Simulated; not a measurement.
**CH₃OH on several surfaces: where does it stick?**

Plane-wave DFT, PBE+D3(BJ), scalar-relativistic PAW potentials, cutoff 420 eV, no spin-orbit coupling; no spin polarisation. One CH₃OH on the relaxed slab of each surface, relaxed from 1 to 3 starts; the lowest end is kept. E_ads counts from the clean slab and the free molecule, negative is bound, no zero-point or thermal terms.

```tsv
surface	area per molecule (Å²)	slab thickness (Å)
W (Im-3m)(110), top plane W	28	4.5
WC (P-6m2)(101), top plane C	44	6.0
Si₃N₄ (P6_3/m)(100), top plane Si closed with F	44	5.4
MoS₂ (R3m)(001), top plane S	34	3.1
```

Q: Order the surfaces by binding, and say what becomes of the molecule.

A:
| surface | E_ads (eV) | ends as | lowest atom over the slab (Å) |
| --- | --- | --- | --- |
| WC (P-6m2)(101), top plane C | -1.23 | one piece | 1.70 |
| W (Im-3m)(110), top plane W | -0.91 | one piece | 2.21 |
| Si₃N₄ (P6_3/m)(100), top plane Si closed with F | -0.60 | one piece | 0.48 |
| MoS₂ (R3m)(001), top plane S | -0.27 | one piece | 2.34 |

Q: What does that mean for selective growth or etching at 600 K?

A: Where it stays in one piece the residence time is τ = 10⁻¹³ s × exp(−E_ads/k_BT): WC (P-6m2)(101), top plane C 10^-3 s, W (Im-3m)(110), top plane W 10^-5 s, Si₃N₄ (P6_3/m)(100), top plane Si closed with F 10^-8 s, MoS₂ (R3m)(001), top plane S 10^-11 s. The spread of 0.96 eV between the strongest and the weakest surface is 19 k_BT, which favours WC (P-6m2)(101), top plane C. Selectivity in a process also hangs on barriers, coverage, defects and the groups that really cover the surface; few starts were tried, so lower ends can exist.

Spin-orbit coupling, left out, matters for the members with heavy elements. Spin was left out for W (Im-3m)(110), top plane W, WC (P-6m2)(101), top plane C, where a magnetic state may lie lower. Slabs are thin, meshes coarse (errors of a tenth or two of an eV), and their faces ideal or simply closed, not reconstructed as in a reactor.

Cost: about 440 core-minutes for the runs cited, on Intel Xeon 6975P-C (Granite Rapids), AMD EPYC 7R43 (Zen 3), Intel Xeon Processor @ 2.70GHz and other processors (shared hosts).